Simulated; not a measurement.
**Ti3Hg**

```
Ti Hg
1.0
     4.13995    0.00000    0.00000
     0.00000    4.13995    0.00000
     0.00000    0.00000    4.13995
Ti Hg
3 1
Direct
  0.50000 0.00000 0.50000
  0.00000 0.50000 0.50000
  0.50000 0.50000 0.00000
  0.00000 0.00000 0.00000
```

Atoms are numbered in the order listed.

Structure from Materials Project entry mp-2560 (possibly hypothetical), not relaxed further.

No spin–orbit coupling, which matters for the heavy atoms here.

All numbers are computed: DFT, PBEsol, all-electron LAPW, scalar-relativistic; DFT, PBEsol, PAW with the program's default frozen-core files, scalar-relativistic.

For LAPW: a Γ-centred 9×9×9 k mesh, Fermi–Dirac smearing of 0.03 eV, basis error target 1 meV/atom, no spin polarisation. PAW takes a cutoff of 420 eV at this cell (files made with PBE, cores remade for this functional). The runs share mesh, smearing and spin set-up. Values come from LAPW unless marked.

```
Bader charges (from the PAW run) : Ti1 +0.64, Hg4 -1.91 e
Pressure at this cell            : -5.27 GPa
Volume per atom                  : 17.74 Å³
```

Question: Band gap: what does the calculation give?

Answer: none: bands cross the Fermi level, a metal.

Question: Give the computed value. Density of states at the Fermi level (0.2 eV bin).

Answer: 4.96 states/eV per cell.

Question: Predict this quantity. Löwdin charges (with 0.94 e of the cell spilling out of the atomic basis, so their sizes and signs hang on that basis).

Answer: Ti1 -0.01, Hg4 0.96 e.

Cost: of two timed runs behind this (inputs of 4 atoms), the shorter needed 19 s of wall time and the longer 29 s, on one thread of Intel Xeon 6975P-C (Granite Rapids). Launch command: `dft run input.yaml --threads 1 --pin off --max-ram 4096MiB --backend cpu --events-out ev --progress --plain --runs-dir out`. The hosts were shared with other jobs. The program was a development build.
